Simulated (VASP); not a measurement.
# CuI (P4/nmm) in VASP: a series of runs

One crystal, CuI, is run at these levels: PBE; tasks: single point.

Program: VASP 6.6.1. These are calculated values, not measurements. Logs are shortened: lines on timing, memory, paths and dates and some standing lists are left out, and cuts for length are marked.

### 1 Starting point

The structure is tetragonal, space group P4/nmm (No. 129). The conventional cell has a = 4.090 Å, b = 4.090 Å, c = 6.551 Å, α = 90.00°, β = 90.00°, γ = 90.00°. Around I (site symmetry 4mm) lie 4 Cu at 2.65 Å. Cu (site symmetry -4m2) has 4 I at 2.65 Å and 4 Cu at 2.89 Å as nearest neighbours.

Measurements of this composition are mostly on another form, of space group No. 216.

### 2 Single point, PBE

Input file INCAR:

```
SYSTEM = CuI
PREC     = Accurate       ! precision mode
ENCUT    = 520            ! plane-wave cutoff, eV
EDIFF    = 1E-6           ! SCF threshold, eV
ISMEAR   = 0              ! smearing method
SIGMA    = 0.05           ! smearing width, eV
LREAL    = Auto         
LASPH    = .True.         ! aspherical terms in the spheres
NELM     = 100            ! most SCF steps
ALGO     = Normal         ! electronic algorithm
ISIF     = 2              ! what is computed and relaxed
LWAVE    = .False.        ! write WAVECAR
LCHARG   = .False.        ! write CHGCAR
GGA      = PE             ! functional
NBANDS   = 26             ! bands
ADDGRID  = .False.
```

Input file KPOINTS:

```
Automatic mesh
0
Gamma
  8 8 5
  0 0 0
```

Input file POSCAR:

```
CuI
1.0
    4.0901961900      0.0000000000      0.0000000000
    0.0000000000      4.0901961900      0.0000000000
    0.0000000000      0.0000000000      6.5514580400
I Cu
2 2
Direct
    0.0000000000      0.5000000000      0.7430343600
    0.5000000000      0.0000000000      0.2569656400
    0.0000000000      0.0000000000      0.0000000000
    0.5000000000      0.5000000000      0.0000000000
```

Potentials or basis: VASP PAW PBE potentials, release 64 (I, Cu).

The run is started by

```console
$ cat potpaw_PBE.64/I/POTCAR potpaw_PBE.64/Cu/POTCAR > POTCAR
$ mpirun -np 1 vasp_std > vasp.out
```

OUTCAR:

```text
SYSTEM = CuI
   PREC = Accurate
   ENCUT = 520
   EDIFF = 1E-6
   ISMEAR = 0
   LREAL = Auto
   LASPH = .True.
   NELM = 100
   ISIF = 2
   GGA = PE

 Found     45 irreducible k-points:

 Following reciprocal coordinates:
            Coordinates               Weight
  0.000000  0.000000  0.000000      1.000000
  0.125000  0.000000  0.000000      4.000000
  0.250000  0.000000  0.000000      4.000000
  0.375000  0.000000  0.000000      4.000000
  0.500000  0.000000  0.000000      2.000000
  0.125000  0.125000  0.000000      4.000000
   k-points           NKPTS =     45   k-points in BZ     NKDIM =     45   number of bands    NBANDS=     26
   number of dos      NEDOS =    301   number of ions     NIONS =      4
   total plane-waves  NPLWV =  45000
   dimension x,y,z NGX =    30 NGY =   30 NGZ =   50
   dimension x,y,z NGXF=    60 NGYF=   60 NGZF=  100
   ions per type =               2   2
   NGX,Y,Z   is equivalent  to a cutoff of  12.19, 12.19, 12.69 a.u.
   NGXF,Y,Z  is equivalent  to a cutoff of  24.39, 24.39, 25.38 a.u.
 SYSTEM =  CuI
   PREC   = accura    normal or accurate (medium, high low for compatibility)
   ISTART =      0    job   : 0-new  1-cont  2-samecut
   ICHARG =      2    charge: 1-file 2-atom 10-const
   ISPIN  =      1    spin polarized calculation?
   LNONCOLLINEAR =      F non collinear calculations
   LSORBIT =      F    spin-orbit coupling
   LASPH  =      T    aspherical Exc in radial PAW
   ENCUT  =  520.0 eV  38.22 Ry    6.18 a.u.   7.61  7.61 12.18*2*pi/ulx,y,z
   NELM   =    100;   NELMIN=  2; NELMDL= -5     # of ELM steps
   EDIFF  = 0.1E-05   stopping-criterion for ELM
   LREAL  =      T    real-space projection
   EDIFFG = 0.1E-04   stopping-criterion for IOM
   NSW    =      0    number of steps for IOM
   IBRION =     -1    ionic relax: 0-MD 1-quasi-New 2-CG
   NFREE  =      0    steps in history (QN), initial steepest desc. (CG)
   ISIF   =      2    stress and relaxation
   ISYM   =      2    0-nonsym 1-usesym 2-fastsym
   POTIM  = 0.5000    time-step for ionic-motion
   TEBEG  =    0.0;   TEEND  =   0.0 temperature during run
   PSTRESS=    0.0 pullay stress
   NELECT =      36.0000    total number of electrons
   NUPDOWN=      -1.0000    fix difference up-down
   EMIN   =  10.00;   EMAX   =-10.00  energy-range for DOS
   EFERMI =   0.00;   METHOD = LEGACY
   ISMEAR =     0;   SIGMA  =   0.05  broadening in eV -4-tet -1-fermi 0-gaus
   EFERMI_NEDOS =   21; number of points for ismear=-14 and -15
   IALGO  =     38    algorithm
   IMIX   =      4    mixing-type and parameters
     AMIX     =   0.40;   BMIX     =  1.00
     AMIX_MAG =   1.60;   BMIX_MAG =  1.00
  volume/ion in A,a.u.               =      27.40       184.91
  Fermi-wavevector in a.u.,A,eV,Ry     =   1.129536  2.134514 17.359028  1.275853
  Thomas-Fermi vector in A             =   2.266230
   LORBIT       =      0    0 simple, 1 ext, 2 COOP (PROOUT), +10 PAW based schemes
   GGA     = PE    functional components
   LHFCALC =     F    Hartree Fock is set to
   AEXX    =    0.0000 exact exchange contribution
   IVDW    =     0    specifies the selected vdW correction
   LEPSILON=     F    determine dielectric tensor
   LRPA    =     F    only Hartree local field effects (RPA)
 non-spin polarized calculation
 Gauss-broadening in eV      SIGMA  =   0.05
  energy-cutoff  :      520.00
  volume of cell :      109.60
 maximum number of plane-waves:      2972
   NGX = 15   NGY = 15   NGZ = 25

 number of electron      35.9999971 magnetization

 Free energy of the ion-electron system (eV)
  ---------------------------------------------------
  ext. energy  EPLUGINS =         0.00000000
  ---------------------------------------------------
  free energy    TOTEN  =       -11.08524946 eV

  energy without entropy =      -11.08524946  energy(sigma->0) =      -11.08524946

 E-fermi :   4.6816     XC(G=0):  -8.9776

 val. band max:        4.4183061481   @ k =   0.0000   0.0000   0.0000
 cond. band min:       6.0395721709   @ k =   0.0000   0.0000   0.0000
 fundamental gap:      1.6212660228
 Fermi energy:         4.6815540290

 k-point     1 :       0.0000    0.0000    0.0000
  band No.  band energies     occupation
      1      -9.4837      2.00000
      2      -8.8006      2.00000
      3      -1.3559      2.00000
      4       0.6589      2.00000
      5       0.8561      2.00000
      6       0.8561      2.00000
[... 18 lines left out ...]
     25      12.8451      0.00000
     26      13.1762      0.00000

 k-point     2 :       0.1250    0.0000    0.0000
  band No.  band energies     occupation
      1      -9.4256      2.00000
      2      -8.7859      2.00000
      3      -1.2572      2.00000
      4       0.6234      2.00000
      5       0.6717      2.00000
      6       0.8747      2.00000
[... 18 lines left out ...]
     25      12.7327      0.00000
     26      13.0875      0.00000

 k-point     3 :       0.2500    0.0000    0.0000
  band No.  band energies     occupation
      1      -9.2685      2.00000
      2      -8.7617      2.00000
      3      -0.9912      2.00000
      4       0.0830      2.00000
      5       0.2367      2.00000
      6       0.7274      2.00000
[... 18 lines left out ...]
     25      11.6895      0.00000
     26      12.3934      0.00000

 k-point     4 :       0.3750    0.0000    0.0000
  band No.  band energies     occupation
      1      -9.0623      2.00000
      2      -8.7776      2.00000
      3      -0.7387      2.00000
      4      -0.4882      2.00000
      5      -0.0405      2.00000
      6       0.5780      2.00000
[... 18 lines left out ...]
     25      11.3824      0.00000
     26      11.5315      0.00000

 k-point     5 :       0.5000    0.0000    0.0000
  band No.  band energies     occupation
      1      -8.8792      2.00000
      2      -8.8792      2.00000
      3      -0.7223      2.00000
      4      -0.7223      2.00000
      5       0.2342      2.00000
      6       0.2342      2.00000
[... 18 lines left out ...]
     25      10.9365      0.00000
     26      10.9365      0.00000

 k-point     6 :       0.1250    0.1250    0.0000
  band No.  band energies     occupation
      1      -9.3688      2.00000
      2      -8.7698      2.00000
      3      -1.1614      2.00000
      4       0.5484      2.00000
      5       0.6483      2.00000
      6       0.6873      2.00000
[... 18 lines left out ...]
     25      11.8592      0.00000
     26      12.8316      0.00000

 [... further k-points ...]

------------------------ aborting loop because EDIFF is reached ----------------------------------------

  FORCE on cell =-STRESS in cart. coord.  units (eV):
  Direction    XX          YY          ZZ          XY          YZ          ZX
  --------------------------------------------------------------------------------------
  -------------------------------------------------------------------------------------
  Total        0.9341732      0.9341732      1.1145710      0.0000000      0.0000000     -0.0000000
  in kB       13.6556306     13.6556306     16.2926628      0.0000000      0.0000000     -0.0000000
  external PRESSURE =      14.5346413 kB  Pullay stress =       0.0000000 kB

 VOLUME and BASIS-vectors are now :
 -----------------------------------------------------------------------------
  energy-cutoff  :      520.00
  volume of cell :      109.60
      direct lattice vectors                 reciprocal lattice vectors
     4.090196190  0.000000000  0.000000000     0.244487050  0.000000000  0.000000000
     0.000000000  4.090196190  0.000000000     0.000000000  0.244487050  0.000000000
     0.000000000  0.000000000  6.551458040     0.000000000  0.000000000  0.152637778

 POSITION                                       TOTAL-FORCE (eV/Angst)
 -----------------------------------------------------------------------------------
      0.00000      2.04510      4.86796        -0.000000      0.000000     -0.157340
      2.04510      0.00000      1.68350        -0.000000     -0.000000      0.157340
      0.00000      0.00000      0.00000        -0.000000      0.000000      0.000000
      2.04510      2.04510      0.00000         0.000000     -0.000000      0.000000
 -----------------------------------------------------------------------------------
    total drift:                                0.000000      0.000000      0.000000

  FREE ENERGIE OF THE ION-ELECTRON SYSTEM (eV)
  ---------------------------------------------------
  free  energy   TOTEN  =       -11.0852494557 eV

  energy  without entropy=      -11.0852494557  energy(sigma->0) =      -11.08524946
```

It took 1.8 min on 1 thread of AMD EPYC 9R45 (Zen 5), shared host; peak memory 0.21 GiB.

These settings aren't checked as converged: the numbers below hold their error.

What came out:

* Free energy: -11.0852 eV
* Pressure: 1.5 GPa
* Largest force: 0.157 eV/Å
* Band gap on the k mesh: 1.62 eV, direct

Caveat: spin-orbit coupling is left out, which moves the levels of the heavy elements; an odd mesh through Γ misses points on the zone boundary, where band edges often lie; this functional lacks dispersion, which binds the layers, so the pressure and a relaxed spacing across them are unreliable.

### 3 Single point, PBE

INCAR is that of step 2.

KPOINTS is that of step 2.

Input file POSCAR:

```
CuI
1.0
    4.0901961900      0.0000000000      0.0000000000
    0.0000000000      4.0901961900      0.0000000000
    0.0000000000      0.0000000000      6.5514580400
I Cu
2 2
Direct
    0.0121840000      0.4757450000      0.7465020000
    0.5096310000     -0.0232460000      0.2621510000
    0.0134950000     -0.0089700000     -0.0003610000
    0.4915550000      0.5177940000      0.0062190000
```

Potentials or basis: VASP PAW PBE potentials, release 64 (I, Cu).

The run is started by

```console
$ cat potpaw_PBE.64/I/POTCAR potpaw_PBE.64/Cu/POTCAR > POTCAR
$ mpirun -np 1 vasp_std > vasp.out
```

Run time: 6.7 min. Hardware: 1 thread of AMD EPYC 9R45 (Zen 5), shared host; peak memory 0.36 GiB.

These settings aren't checked as converged: the numbers below hold their error.

Results:

```
Free energy            : -11.0534 eV
Pressure               : 1.7 GPa
Largest force          : 0.408 eV/Å
Band gap on the k mesh : 1.67 eV, direct
```

Caveat: spin-orbit coupling is left out, which moves the levels of the heavy elements; an odd mesh through Γ misses points on the zone boundary, where band edges often lie.

### 4 Single point, PBE

INCAR: that of step 3 with these lines changed.

```diff
@@ -3,6 +3,6 @@
 ENCUT    = 520            ! plane-wave cutoff, eV
-EDIFF    = 1E-6           ! SCF threshold, eV
+EDIFF    = 1E-4           ! SCF threshold, eV
 ISMEAR   = 0              ! smearing method
 SIGMA    = 0.05           ! smearing width, eV
-LREAL    = Auto         
+LREAL    = .False.        ! projectors in reciprocal space
 LASPH    = .True.         ! aspherical terms in the spheres
```

KPOINTS is that of step 3.

Input file POSCAR:

```
CuI
1.0
    4.0901961900      0.0000000000      0.0000000000
    0.0000000000      4.0901961900      0.0000000000
    0.0000000000      0.0000000000      6.5514580400
I Cu
2 2
Direct
    0.0000000000      0.5000000000      0.7430343600
    0.5000000000      0.0000000000      0.2569656400
    0.0000000000      0.0000000000      0.0000000000
    0.5000000000      0.5000000000      0.0000000000
```

The run is started by

```console
$ cat potpaw_PBE.64/I/POTCAR potpaw_PBE.64/Cu/POTCAR > POTCAR
$ mpirun -np 1 vasp_std > vasp.out
```

It took 57 s on 1 thread of AMD EPYC 9R45 (Zen 5), shared host; peak memory 0.24 GiB.

The run converged, but some of its settings lie outside the range that counts as converged, so its numbers aren't taken as properties of the crystal.

Results:

- Free energy: -11.0838 eV
- Pressure: 1.2 GPa
- Largest force: 0.155 eV/Å
- Band gap on the k mesh: 1.62 eV, direct

Caveat: spin-orbit coupling is left out, which moves the levels of the heavy elements; an odd mesh through Γ misses points on the zone boundary, where band edges often lie; this functional lacks dispersion, which binds the layers, so the pressure and a relaxed spacing across them are unreliable.

### 5 The reference run

An earlier run on the cell as given: functional PBE; potentials or basis VASP PAW PBE potentials, release 64 (I, Cu); cutoff 520 eV; k mesh 7 × 7 × 4; occupations fermi-dirac, width 0.05 eV; no spin polarisation.

* Pressure: 1.4 GPa
* Largest force: 0.154 eV/Å
* Band gap on the k mesh: 1.62 eV, direct
